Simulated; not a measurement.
Take a crystal in which Cl has been replaced by Br on all its sites, with the cell rescaled by a rough guess (in some cases also distorted within its space group) and nothing relaxed:

```cif
data_structure
_symmetry_space_group_name_H-M 'P 1'
_symmetry_Int_Tables_number 1
_cell_length_a 7.6723
_cell_length_b 7.6723
_cell_length_c 4.2111
_cell_angle_alpha 90.000
_cell_angle_beta 90.000
_cell_angle_gamma 90.000
_cell_volume 247.89
loop_
_atom_site_label
_atom_site_type_symbol
_atom_site_fract_x
_atom_site_fract_y
_atom_site_fract_z
_atom_site_occupancy
K1 K 0.00000 0.50000 0.50000 1
K2 K 0.50000 0.00000 0.50000 1
Pd1 Pd 0.00000 0.00000 0.00000 1
Br1 Br 0.23399 0.23399 0.00000 1
Br2 Br 0.76601 0.23399 0.00000 1
Br3 Br 0.76601 0.76601 0.00000 1
Br4 Br 0.23399 0.76601 0.00000 1
```

All numbers below come from DFT PBEsol, scalar-relativistic, plane waves, PAW.

Settings: cutoff 420 eV, Γ-centred mesh 4×4×6 on the computed 7-atom cell, Gaussian smearing of 0.02 eV; no spin polarisation.

Question: Will this cell want to expand or contract, and how hard?

Answer: The pressure is -2.3 GPa (positive in compression), so the cell would contract.

Question: Is it a metal on this mesh?

Answer: No: the gap is 0.88 eV, the least direct gap 0.91 eV.

Question: What is its energy against the elements in their standard states?

Answer: -1.126 eV/atom at this unrelaxed geometry, with the elements in the same functional.

Run times: 4 timed runs behind this took 1.6 to 11 s of wall time each, on 1 to 4 threads (processor not recorded). Among them: PBEsol single point, 11 s on one thread. Launch command of the longest: `dft run input.yaml --threads 1 --pin off --max-ram 2560MiB --backend cpu --events-out ev --progress --plain --runs-dir out`. The program was a development build.
